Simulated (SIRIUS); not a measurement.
# Au (Fm-3m) in SIRIUS: equation of state

Aim: energy against volume of Au in PBE, for its equilibrium volume and stiffness.

Program: SIRIUS 7.10.0. These are calculated values, not measurements. Logs are shortened: lines on timing, memory, paths and dates and some standing lists are left out, and cuts for length are marked. The log counts tension as positive stress, the text compression.

### Step 1. Starting point

It takes space group Fm-3m (No. 225, cubic). Conventional cell: a = 4.070 Å, b = 4.070 Å, c = 4.070 Å, α = 90.00°, β = 90.00°, γ = 90.00°. Au (site symmetry m-3m) is surrounded by 12 Au at 2.88 Å.

### Step 2. Single point, PBE, 15.84 Å³/atom (volume scaled by 0.94)

File sirius.json:

```json
{
  "control": {
    "processing_unit": "cpu",
    "verbosity": 2,
    "num_bands_to_print": 17,
    "print_forces": true,
    "print_stress": true
  },
  "parameters": {
    "electronic_structure_method": "pseudopotential",
    "xc_functionals": ["XC_GGA_X_PBE", "XC_GGA_C_PBE"],
    "gk_cutoff": 8.8,
    "pw_cutoff": 17.6,
    "ngridk": [11, 11, 11],
    "shiftk": [0, 0, 0],
    "smearing": "fermi_dirac",
    "smearing_width": 0.0018374661,
    "num_bands": 17,
    "num_mag_dims": 0,
    "num_dft_iter": 100,
    "energy_tol": 1e-08,
    "density_tol": 1e-06
  },
  "iterative_solver": {
    "type": "davidson",
    "min_tolerance": 1e-10
  },
  "mixer": {
    "type": "anderson",
    "beta": 0.7,
    "max_history": 8
  },
  "settings": {
    "tol_ne": 1e-10
  },
  "unit_cell": {
    "lattice_vectors": [
      [0.0, 3.767089152986, 3.767089152986],
      [3.767089152986, 0.0, 3.767089152986],
      [3.767089152986, 3.767089152986, 0.0]
    ],
    "atom_coordinate_units": "lattice",
    "atom_types": ["Au"],
    "atom_files": {
      "Au": "Au.json"
    },
    "atoms": {
      "Au": [
        [0.0, 0.0, 0.0]
      ]
    }
  }
}
```

Potentials or basis: PseudoDojo 0.4.1 PBE standard (scalar relativistic).

Started as:

```sh
$ upf_to_json Au.upf
$ OMP_NUM_THREADS=1 sirius.scf --input=sirius.json --output=out.json --task=0
```

What it wrote:

```text
[info] SIRIUS version : 7.10.0
[info] number of MPI ranks           : 1
[info] MPI grid                      : 1 1
[info] maximum number of OMP threads : 1
[fft] FFT context for density and potential
[fft] =====================================
[fft]   comm size                             : 1
[fft]   plane wave cutoff                     : 17.6
[fft]   grid size                             : 32 32 32   total : 32768
[fft]   grid limits                           : -15 16   -15 16   -15 16
[fft]   number of G-vectors within the cutoff : 4921
[fft]   local number of G-vectors             : 4921
[fft]   number of G-shells                    : 298
[fft] FFT context for coarse grid
[fft] =====================================
[fft]   comm size                             : 1
[fft]   plane wave cutoff                     : 17.6
[fft]   grid size                             : 32 32 32   total : 32768
[fft]   grid limits                           : -15 16   -15 16   -15 16
[fft]   number of G-vectors within the cutoff : 4921
[fft]   local number of G-vectors             : 4921
[fft]   number of G-shells                    : 298
[unit cell] lattice vectors
[unit cell]   a1 :       0.0000000000      3.7670891530      3.7670891530
[unit cell]   a2 :       3.7670891530      0.0000000000      3.7670891530
[unit cell]   a3 :       3.7670891530      3.7670891530      0.0000000000
[unit cell] reciprocal lattice vectors
[unit cell]   b1 :      -0.8339576065      0.8339576065      0.8339576065
[unit cell]   b2 :       0.8339576065     -0.8339576065      0.8339576065
[unit cell]   b3 :       0.8339576065      0.8339576065     -0.8339576065
[unit cell] unit cell volume :       106.91722815 [a.u.^3]
[unit cell] 1/sqrt(omega)    :         0.09671106
[unit cell] MT volume        :         0.00000000 ( 0.00%)
[unit cell] IT volume        :       106.91722815 (100.00%)
[unit cell] number of atom types : 1
[unit cell] type id : 0 symbol : Au mt_radius :  13.550000 num_atoms : 1
[unit cell] total number of atoms : 1
[unit cell] number of symmetry classes : 1
[unit cell] number of PAW atoms : 0
[unit cell] atom id  type id  class id             position                      vector_field
[unit cell] ------------------------------------------------------------------------------------------
[unit cell]      0        0        0      0.00000   0.00000   0.00000      0.00000   0.00000   0.00000
[unit cell] atom id         position (Cartesian, a.u.)
[unit cell] ---------------------------------------------
[unit cell]      0       0.000000    0.000000    0.000000
[unit cell] class id : 0 atom id : 0
[unit cell] minimum bond length:     5.327469
[unit cell] total number of pseudo wave-functions: 10
[sym] space group number   : 225
[sym] international symbol : Fm-3m
[sym] Hall symbol          : -F 4 2 3
[sym] space group transformation matrix :
[sym]   0.0000  0.5000  0.5000
[sym]   0.5000  0.0000  0.5000
[sym]   0.5000  0.5000  0.0000
[sym] space group origin shift :
[sym]   0.0000  0.0000  0.0000
[sym] number of space group operations  : 48
[sym] number of magnetic group operations : 48
[sym] metric tensor error: 0.0000e+00
[sym] rotation matrix error: 2.6467e-17
[sym] symmetry operations
[... list of symmetry operations ...]
[atom type] label          : Au
[atom type] --------------------------------------------------------------------------------
[atom type] symbol         : Au
[atom type] name           :
[atom type] zn             : 19
[atom type] mass           : 0
[atom type] mt_radius      : 13.55
[atom type] num_mt_points  : 1356
[atom type] grid_origin    : 0
[atom type] grid_name      : external
[atom type] number of core electrons    : 0
[atom type] number of valence electrons : 19
[atom type] total number of radial functions : 7
[atom type] lmax of radial functions         : 3
[atom type] max. number of radial functions  : 2
[atom type] total number of basis functions  : 25
[atom type] number of aw basis functions     : 25
[... 154 lines left out ...]
[find] Total energy                   :    -148.19463837 (Ha),    -296.38927675 (Ry)
[find] Free energy (E-TS)             :    -148.19472736 (Ha),    -296.38945472 (Ry)
[find] band gap (eV)                  :       0.00000000
[find] Efermi                         :       0.83838903
[find] iteration : 2, RMS : 8.192858904239e-04, energy difference : -1.421469093316e-03
[find] Hartree energy of density residual : 1.928381576373e-05
[find] | SCF iteration   3 out of 100|
[diagonalize] iterative solver tolerance (occupied, empty): 8.19286e-05 8.19286e-05
[diagonalize] average number of iterations: 2.26786
[find] Total energy                   :    -148.19468490 (Ha),    -296.38936980 (Ry)
[find] Free energy (E-TS)             :    -148.19476847 (Ha),    -296.38953693 (Ry)
[find] band gap (eV)                  :       0.00000000
[find] Efermi                         :       0.83684495
[find] iteration : 3, RMS : 1.534317450148e-04, energy difference : -4.652830295981e-05
[find] Hartree energy of density residual : 5.865624773267e-07
[find] | SCF iteration   4 out of 100|
[diagonalize] iterative solver tolerance (occupied, empty): 1.53432e-05 1.53432e-05
[... 65 lines left out ...]
[find] Free energy (E-TS)             :    -148.19477009 (Ha),    -296.38954018 (Ry)
[find] band gap (eV)                  :       0.00000000
[find] Efermi                         :       0.83700184
[find] iteration : 11, RMS : 9.779305408277e-09, energy difference : 1.641922153794e-10
[find] Hartree energy of density residual : 2.165866996111e-16
[find] | SCF iteration  12 out of 100|
[diagonalize] iterative solver tolerance (occupied, empty): 9.77931e-10 9.77931e-10
[diagonalize] average number of iterations: 1.16071
[find] Total energy                   :    -148.19468578 (Ha),    -296.38937156 (Ry)
[find] Free energy (E-TS)             :    -148.19477009 (Ha),    -296.38954018 (Ry)
[find] band gap (eV)                  :       0.00000000
[find] Efermi                         :       0.83700184
[find] iteration : 12, RMS : 1.560160581506e-09, energy difference : -2.685851541173e-11
[find] Hartree energy of density residual : 2.107292598685e-16
[find] bands are converged : true
[find] iterative solver converged : false
[find] +------------------------------+
[find] | SCF iteration  13 out of 100|
[find] +------------------------------+
[diagonalize] iterative solver tolerance (occupied, empty): 1.56016e-10 1.56016e-10
[diagonalize] average number of iterations: 2.35714
[diagonalize] Lowest band energies
[diagonalize] ik:    0   -3.053111   -1.260914   -1.260914   -1.260914    0.445812    0.650313    0.650313    0.650313    0.713708    0.713708    1.365385    1.527261    1.527261    1.527261    1.717838    1.910221    1.910221
[diagonalize] ik:    1   -3.053060   -1.261776   -1.261042   -1.261042    0.457077    0.646473    0.654228    0.654228    0.711955    0.711955    1.379394    1.468485    1.541976    1.541976    1.756968    1.833003    1.855125
[diagonalize] ik:    2   -3.052925   -1.264077   -1.261386   -1.261386    0.487808    0.640136    0.661294    0.661294    0.711939    0.711939    1.356848    1.412392    1.580008    1.580008    1.674884    1.756670    1.756670
[diagonalize] ik:    3   -3.052747   -1.267067   -1.261835   -1.261835    0.524019    0.649220    0.660696    0.660696    0.724768    0.724768    1.233271    1.405201    1.596668    1.596668    1.664069    1.697417    1.697417
[diagonalize] ik:    4   -3.052584   -1.269791   -1.262248   -1.262248    0.541267    0.654110    0.654110    0.699051    0.746104    0.746104    1.100195    1.371058    1.536658    1.536658    1.739701    1.739701    1.741005
[diagonalize] ...
[diagonalize] ik:   51   -3.052266   -1.269936   -1.266384   -1.264804    0.573176    0.588092    0.696813    0.733276    0.773202    0.976423    1.031721    1.151180    1.239130    1.569498    1.668389    1.793888    1.957991
[diagonalize] ik:   52   -3.052367   -1.269138   -1.266002   -1.263852    0.600115    0.606987    0.636761    0.720606    0.745799    0.871582    1.137649    1.197697    1.315282    1.608031    1.626985    1.817792    1.895665
[diagonalize] ik:   53   -3.052307   -1.269033   -1.266969   -1.264269    0.603826    0.613758    0.638302    0.708504    0.761069    0.947436    1.051081    1.181749    1.272709    1.590275    1.691424    1.853921    1.914649
[diagonalize] ik:   54   -3.052275   -1.269328   -1.266712   -1.264906    0.587720    0.600578    0.663671    0.721116    0.773368    0.968093    1.071294    1.145697    1.217771    1.638627    1.666654    1.768596    1.969286
[diagonalize] ik:   55   -3.052270   -1.268396   -1.267818   -1.264848    0.596317    0.618504    0.642177    0.708323    0.773224    1.004901    1.065001    1.104607    1.225438    1.636121    1.707023    1.787972    1.913170
[find] Charges and magnetic moments
[find] --------------------------------------------------------------------------------
[find] total charge          : 19.000000
[find] Energy
[find] --------------------------------------------------------------------------------
[find] valence_eval_sum               :      -6.34317155
[find] <rho|V^{XC}>                   :     -18.76774035
[find] <rho|E^{XC}>                   :     -26.10492402
[find] <mag|B^{XC}>                   :       0.00000000
[find] <rho|V^{H}>                    :      49.34508838
[find] one-electron contribution      :     -36.92051958 (Ha),     -73.84103915 (Ry)
[find] hartree contribution           :      24.67254419
[find] xc contribution                :     -26.10492402
[find] ewald contribution             :    -109.84178643
[find] PAW contribution               :       0.00000000
[find] smearing (-TS)                 :      -0.00008431
[find] SCF correction                 :       0.00000005
[find] Total energy                   :    -148.19468578 (Ha),    -296.38937156 (Ry)
[find] Free energy (E-TS)             :    -148.19477009 (Ha),    -296.38954018 (Ry)
[find] band gap (eV)                  :       0.00000000
[find] Efermi                         :       0.83700184
[find] iteration : 13, RMS : 9.123385123967e-10, energy difference : -2.188471626141e-12
[find] Hartree energy of density residual : 6.726502538103e-17
[find] bands are converged : true
[find] iterative solver converged : true
[find] converged after 14 SCF iterations!
[find] Charges and magnetic moments
[find] --------------------------------------------------------------------------------
[find] total charge          : 19.000000
[find] Energy
[find] --------------------------------------------------------------------------------
[find] valence_eval_sum               :      -6.34317155
[find] <rho|V^{XC}>                   :     -18.76774035
[find] <rho|E^{XC}>                   :     -26.10492402
[find] <mag|B^{XC}>                   :       0.00000000
[find] <rho|V^{H}>                    :      49.34508838
[find] one-electron contribution      :     -36.92051958 (Ha),     -73.84103915 (Ry)
[find] hartree contribution           :      24.67254419
[find] xc contribution                :     -26.10492402
[find] ewald contribution             :    -109.84178643
[find] PAW contribution               :       0.00000000
[find] smearing (-TS)                 :      -0.00008431
[find] SCF correction                 :       0.00000005
[find] Total energy                   :    -148.19468578 (Ha),    -296.38937156 (Ry)
[find] Free energy (E-TS)             :    -148.19477009 (Ha),    -296.38954018 (Ry)
[find] band gap (eV)                  :       0.00000000
[find] Efermi                         :       0.83700184
[ground_state] === stress tensor components [kbar] ===
[ground_state] === stress_kin ===
[ground_state] -78218.742860    0.000000    0.000000
[ground_state]     0.000000-78218.742860   -0.000000
[ground_state]     0.000000   -0.000000-78218.742860
[ground_state] === stress_har ===
[ground_state] -22630.940114    0.000000    0.000000
[ground_state]     0.000000-22630.940114   -0.000000
[ground_state]     0.000000   -0.000000-22630.940114
[ground_state] === stress_ewald ===
[ground_state] 100752.596552   -0.000000   -0.000000
[ground_state]    -0.000000100752.596552    0.000000
[ground_state]    -0.000000    0.000000100752.596552
[ground_state] === stress_vloc ===
[ground_state] -1596.368306    0.000000   -0.000000
[ground_state]     0.000000-1596.368306   -0.000000
[ground_state]    -0.000000   -0.000000-1596.368306
[ground_state] === stress_xc ===
[ground_state] -19604.928622    0.000000   -0.000000
[ground_state]     0.000000-19604.928622   -0.000000
[ground_state]    -0.000000   -0.000000-19604.928622
[ground_state] === stress_core ===
[ground_state] 36659.318049   -0.000000   -0.000000
[ground_state]    -0.00000036659.318049    0.000000
[ground_state]    -0.000000    0.00000036659.318049
[ground_state] === stress_nonloc ===
[ground_state] -15610.019751    0.000000   -0.000000
[ground_state]     0.000000-15610.019751   -0.000000
[ground_state]    -0.000000   -0.000000-15610.019751
[ground_state] === stress_us_nl ===
[ground_state] -15610.019751    0.000000   -0.000000
[ground_state]     0.000000-15610.019751   -0.000000
[ground_state]    -0.000000   -0.000000-15610.019751
[ground_state] === stress_total ===
[ground_state]  -249.085052   -0.000000    0.000000
[ground_state]    -0.000000 -249.085052    0.000000
[ground_state]     0.000000    0.000000 -249.085052
[ground_state] ==== total Forces in Ha/bohr =====
[ground_state] atom:    0, force:       0.0000000      0.0000000      0.0000000
[ground_state] ==== ultrasoft contribution from Qij =====
[ground_state] atom:    0, force:       0.0000000      0.0000000      0.0000000
[ground_state] ==== non-local contribution from Beta-projector =====
[ground_state] atom:    0, force:       0.0000000      0.0000000      0.0000000
[ground_state] ==== contribution from local potential =====
[ground_state] atom:    0, force:       0.0000000      0.0000000      0.0000000
[ground_state] ==== contribution from core density =====
[ground_state] atom:    0, force:       0.0000000      0.0000000      0.0000000
[ground_state] ==== Ewald forces from ions =====
[ground_state] atom:    0, force:       0.0000000      0.0000000      0.0000000
[~DFT_ground_state] local op. applied: 27502
[~DFT_ground_state] evp. work count: 6232.98
[~DFT_ground_state] number of iterative solver steps: 1744
```

Wall time 22 s (1 thread of Arm Neoverse V1, shared host); peak memory 0.26 GiB.

Results:

| Property | Result |
| --- | --- |
| Free energy | -4032.5851 eV |
| Pressure | 24.9 GPa |
| Band gap on the k mesh | none (metal or under the smearing width) |

### Step 3. Single point, PBE, 16.18 Å³/atom (volume scaled by 0.96)

Edit sirius.json of step 2 so:

```diff
@@ -37,5 +37,5 @@
     "lattice_vectors": [
-      [0.0, 3.767089152986, 3.767089152986],
-      [3.767089152986, 0.0, 3.767089152986],
-      [3.767089152986, 3.767089152986, 0.0]
+      [0.0, 3.793618823975, 3.793618823975],
+      [3.793618823975, 0.0, 3.793618823975],
+      [3.793618823975, 3.793618823975, 0.0]
     ],
```

Potentials or basis: PseudoDojo 0.4.1 PBE standard (scalar relativistic).

Started as:

```sh
$ upf_to_json Au.upf
$ OMP_NUM_THREADS=1 sirius.scf --input=sirius.json --output=out.json --task=0
```

It took 33 s on 1 thread of Arm Neoverse V1, shared host; peak memory 0.28 GiB.

The run converged. Its results:

* Free energy: -4032.6317 eV
* Pressure: 19.4 GPa
* Band gap on the k mesh: none (metal or under the smearing width)

### Step 4. Single point, PBE, 16.52 Å³/atom (volume scaled by 0.98)

Edit sirius.json of step 3 so:

```diff
@@ -37,5 +37,5 @@
     "lattice_vectors": [
-      [0.0, 3.793618823975, 3.793618823975],
-      [3.793618823975, 0.0, 3.793618823975],
-      [3.793618823975, 3.793618823975, 0.0]
+      [0.0, 3.819782539295, 3.819782539295],
+      [3.819782539295, 0.0, 3.819782539295],
+      [3.819782539295, 3.819782539295, 0.0]
     ],
```

Started as:

```sh
$ upf_to_json Au.upf
$ OMP_NUM_THREADS=1 sirius.scf --input=sirius.json --output=out.json --task=0
```

Run time: 35 s. Hardware: 1 thread of Arm Neoverse V1, shared host; peak memory 0.28 GiB.

Results (log left out):

| Quantity | Value |
| --- | --- |
| Free energy | -4032.6674 eV |
| Pressure | 14.6 GPa |
| Band gap on the k mesh | none (metal or under the smearing width) |

### Step 5. Single point, PBE, 17.19 Å³/atom (volume scaled by 1.02)

Edit sirius.json of step 4 so:

```diff
@@ -37,5 +37,5 @@
     "lattice_vectors": [
-      [0.0, 3.819782539295, 3.819782539295],
-      [3.819782539295, 0.0, 3.819782539295],
-      [3.819782539295, 3.819782539295, 0.0]
+      [0.0, 3.871060906996, 3.871060906996],
+      [3.871060906996, 0.0, 3.871060906996],
+      [3.871060906996, 3.871060906996, 0.0]
     ],
```

Started as:

```sh
$ upf_to_json Au.upf
$ OMP_NUM_THREADS=1 sirius.scf --input=sirius.json --output=out.json --task=0
```

It took 35 s on 1 thread of Arm Neoverse V1, shared host; peak memory 0.28 GiB.

The run converged. Its results:

```yaml
Free_energy: -4032.7113 eV
Pressure: 6.6 GPa
Band_gap_on_the_k_mesh: none (metal or under the smearing width)
```

### Step 6. Single point, PBE, 17.53 Å³/atom (volume scaled by 1.04)

Edit sirius.json of step 5 so:

```diff
@@ -37,5 +37,5 @@
     "lattice_vectors": [
-      [0.0, 3.871060906996, 3.871060906996],
-      [3.871060906996, 0.0, 3.871060906996],
-      [3.871060906996, 3.871060906996, 0.0]
+      [0.0, 3.896198370451, 3.896198370451],
+      [3.896198370451, 0.0, 3.896198370451],
+      [3.896198370451, 3.896198370451, 0.0]
     ],
```

Potentials or basis: PseudoDojo 0.4.1 PBE standard (scalar relativistic).

Started as:

```sh
$ upf_to_json Au.upf
$ OMP_NUM_THREADS=1 sirius.scf --input=sirius.json --output=out.json --task=0
```

Wall time 36 s (1 thread of Arm Neoverse V1, shared host); peak memory 0.28 GiB.

Results (log left out):

```
Free energy            : -4032.7217 eV
Pressure               : 3.3 GPa
Band gap on the k mesh : none (metal or under the smearing width)
```

### Step 7. Single point, PBE, 17.87 Å³/atom (volume scaled by 1.06)

Edit sirius.json of step 6 so:

```diff
@@ -37,5 +37,5 @@
     "lattice_vectors": [
-      [0.0, 3.896198370451, 3.896198370451],
-      [3.896198370451, 0.0, 3.896198370451],
-      [3.896198370451, 3.896198370451, 0.0]
+      [0.0, 3.921015589578, 3.921015589578],
+      [3.921015589578, 0.0, 3.921015589578],
+      [3.921015589578, 3.921015589578, 0.0]
     ],
```

Started as:

```sh
$ upf_to_json Au.upf
$ OMP_NUM_THREADS=1 sirius.scf --input=sirius.json --output=out.json --task=0
```

Wall time 37 s (1 thread of Arm Neoverse V1, shared host); peak memory 0.29 GiB.

It converged, with:

```yaml
Free_energy: -4032.7255 eV
Pressure: 0.4 GPa
Band_gap_on_the_k_mesh: none (metal or under the smearing width)
```

### Step 8. Equation of state, PBE

No new run: the results of the series are fitted here.

Results:

```yaml
Equilibrium_volume: "17.91 Å³/atom (rough: see the caveat)"
Bulk_modulus: 143 GPa (rough)
```

Energy against volume, from the lowest point:
```tsv
volume (Å³/atom)	energy (meV/atom)
15.843	140.36
16.181	93.81
16.518	58.09
16.855	31.91
17.192	14.15
17.529	3.81
17.866	0.00
```

Caveat: the minimum lies near or beyond the end of the volumes run. The run has no spin-orbit coupling, so splittings on Au are missing.
